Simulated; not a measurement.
Space group P6_322 (No. 182). a = 4.911 Å, b = 4.911 Å, c = 8.882 Å, α = 90.00°, β = 90.00°, γ = 120.00°
```
atom site symmetry x y z
  Al    2b       3.2  0.0000  0.0000  0.7500
  Al    2d       3.2  0.3333  0.6667  0.7500
  Al    6g       .2.  0.3381  0.3381  0.0000
   W    2c       3.2  0.3333  0.6667  0.2500
```

Equation of state of this Al$_{5}$W structure (not necessarily the ground state), with shape and atoms relaxed at each volume where symmetry leaves them free. It has no gap at any of these volumes. Level of theory: DFT PBE, scalar-relativistic, plane waves, PAW.

Settings: cutoff 420 eV, Γ-centred mesh 9×9×4 on the computed 12-atom cell, Gaussian smearing of 0.10 eV; no spin polarisation.

| V (Å³/atom) | E − E(largest V) (meV/atom) | P (GPa) |
| --- | --- | --- |
| 13.606 | 58.34 | 21.08 |
| 14.070 | 7.09 | 14.51 |
| 14.534 | -26.58 | 8.91 |
| 14.998 | -45.24 | 4.12 |
| 15.462 | -51.08 | 0.02 |
| 15.926 | -45.96 | -3.47 |
| 16.390 | -31.49 | -6.45 |
| 17.008 | 0.00 | -9.74 |

Problem. Fit a third-order Birch–Murnaghan equation to E(V).

Solution. V0 = 15.47 Å³/atom, B0 = 126 GPa, B0' = 4.2.

Spin-orbit coupling is left out, which matters for the bands of heavy elements.

Cost: 8 runs of about 9.5 core-minutes in all, on Intel Xeon 6975P-C (Granite Rapids) (shared hosts).